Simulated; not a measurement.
A first try at a phonon calculation by finite displacements of MgTl, space group Pm-3m, using the Python package of the program (0.2.0).

`mgtl_phonons.py`:
```python
from pathlib import Path

import dft as az
import matplotlib.pyplot as plt
import numpy as np
from pymatgen.core import Lattice, Structure
from pymatgen.io.ase import AseAtomsAdaptor

pmg_structure = Structure(
    Lattice([(3.628, 0.0, 0.0), (0.0, 3.628, 0.0), (0.0, 0.0, 3.628)]),
    ["Mg", "Tl"],
    [
        (0.0, 0.0, 0.0),
        (0.5, 0.5, 0.5),
    ],
)
crystal = az.Crystal.from_ase(AseAtomsAdaptor.get_atoms(pmg_structure))
path = [
    ("G", (0.0, 0.0, 0.0)),
    ("X", (0.0, 0.5, 0.0)),
    ("M", (0.5, 0.5, 0.0)),
    ("G", (0.0, 0.0, 0.0)),
    ("R", (0.5, 0.5, 0.5)),
    ("X", (0.0, 0.5, 0.0)),
]

calculation = (
    crystal.calculation()
    .occupations("Fermi-Dirac", width=0.15)
    .pseudopotentials("paw")
    .basis(30 * az.bohr)
    .functional("pbesol")
    .kpoints(8, 8, 8)
    .phonons("fd", supercell=2, amplitude=0.02, path=[q for _, q in path], intervals=8)
)
outcome = calculation.run(threads=1, pin="off", runs_dir="runs")
folder = Path(outcome.output_folder) / "results"
ph = outcome.phonons

for mode, w in enumerate(ph.gamma_omega_inv_cm, start=1):
    print(f"Gamma mode {mode:2d}: {w:8.1f} 1/cm  {w / 33.35641:7.3f} THz")
print(f"{ph.n_members} displaced supercells, sum-rule residual {ph.asr_residual_pre_ev_ang2:.1e} eV/A^2")
table = np.loadtxt(folder / "phbands.tsv", comments="#")
n_modes = len(ph.gamma_omega_inv_cm)
omega = table[:, 1 : 1 + n_modes]
plt.figure(figsize=(5, 3.5))
plt.plot(table[:, 0], omega, "k", lw=1)
plt.xticks(table[::8, 0], [label for label, _ in path])
plt.ylabel("wavenumber (1/cm)")
plt.tight_layout()
plt.savefig("phonons.png", dpi=100)
print(f"lowest {omega.min():.1f}, highest {omega.max():.1f} 1/cm on the path;", "unstable" if omega.min() < -10 else "no imaginary branch")
```

```console
$ python mgtl_phonons.py
Traceback (most recent call last):
  File "mgtl_phonons.py", line 31, in <module>
    .basis(30 * az.bohr)
     ~~~~~^^^^^^^^^^^^^^
  ...
dft.errors.InputError: .basis: cutoff is an energy (a number in eV, or e.g. 30 * az.Ry), got a length: Length(angstrom=15.87531632709)
$ echo $?
1
```
(Library frames cut from the traceback.)

Why does it end like this?

The fault: the cutoff is given as a length, not an energy. The change:

```diff
--- before
+++ after
@@ -30,3 +30,3 @@
     .pseudopotentials("paw")
-    .basis(30 * az.bohr)
+    .basis(510)
     .functional("pbesol")
```

The mended script runs so:

```console
$ python mgtl_phonons.py
Gamma mode  1:      0.0 1/cm    0.000 THz
Gamma mode  2:      0.0 1/cm    0.000 THz
Gamma mode  3:      0.0 1/cm    0.000 THz
Gamma mode  4:    148.6 1/cm    4.455 THz
Gamma mode  5:    148.6 1/cm    4.455 THz
Gamma mode  6:    148.6 1/cm    4.455 THz
2 displaced supercells, sum-rule residual 3.2e-05 eV/A^2
lowest 0.0, highest 173.2 1/cm on the path; no imaginary branch
```

What to keep in mind:
- The cell isn't relaxed first, so the values belong to this volume.
- For a metal this k-point mesh is coarse: on a finer one energies can move by several to tens of meV an atom and pressures by half a GPa or more, differences at one mesh by less.
- Spin-orbit coupling, which matters for elements this heavy, is left out.
- The starting cell is as deposited in a crystallographic database; the results hold for this polymorph, which needn't be the stable one.
- The structure is taken as given and the supercell is small; imaginary modes can come from an unrelaxed or unstable start. Phonons of metals also depend on mesh and smearing.
- Run time: 2.8 min on 1 thread of Arm Neoverse V1, on a shared host, peak memory 1.3 GiB.

(Lines on the test bed's own set-up are left out of the output.)
